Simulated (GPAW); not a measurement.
Runs of GPAW 26.7.0 on Ti3Nb. Symmetry: Pm-3m, No. 221, cubic system. The conventional cell has a = 4.133 Å, b = 4.133 Å, c = 4.133 Å, α = 90.00°, β = 90.00°, γ = 90.00°. Nb (site symmetry m-3m) has 12 Ti at 2.92 Å as nearest neighbours. Ti (site symmetry 4/mmm) is surrounded by 4 Nb at 2.92 Å and 8 Ti at 2.92 Å. The cell comes from a database or a generator and needn't be the stable form of this composition.

```tsv
level	gap on the mesh (eV)	pressure (GPa)	relaxed volume (Å³/atom)
PBEsol+D3(BJ)	none	-0.1	(a)
PBEsol+D3	none	0.0	16.26
PBEsol+D3(BJ)+ATM	none	0.0	16.26
PBEsol	none	0.2	16.86
PBEsol+D4	none	0.0	16.72
```

Alike in all rows: task relaxation of cell and atoms; potentials or basis PAW data sets generated in the run's folder for this functional, pw; no spin polarisation; cell relaxed; k mesh 7 × 7 × 7; cutoff (eV) 600; smearing fermi-dirac 0.05 eV.

Q: Fill in the values left out.

A: (a) 16.08.

Caveats: the real-space grid changes only in steps as the cell moves; pairwise dispersion overbinds metals, which lowers pressure and volume (some runs).

A k mesh can miss the band edges, and the runs leave out spin-orbit coupling on Nb.

A gap of «none» marks a metal or a gap under the smearing width.

Timing: 5 timed runs behind this (inputs of 4 atoms) took 2.2 to 2.8 min of wall time each (median 2.7 min), on one thread of Arm Neoverse V1. For example: PBEsol cell relaxation, 2.2 min; PBEsol+D4 cell relaxation, 2.7 min; PBEsol+D3(BJ) cell relaxation, 2.8 min; PBEsol+D3 cell relaxation, 2.8 min. The times give a sense of scale, and aren't a controlled comparison. The hosts were shared with other jobs.
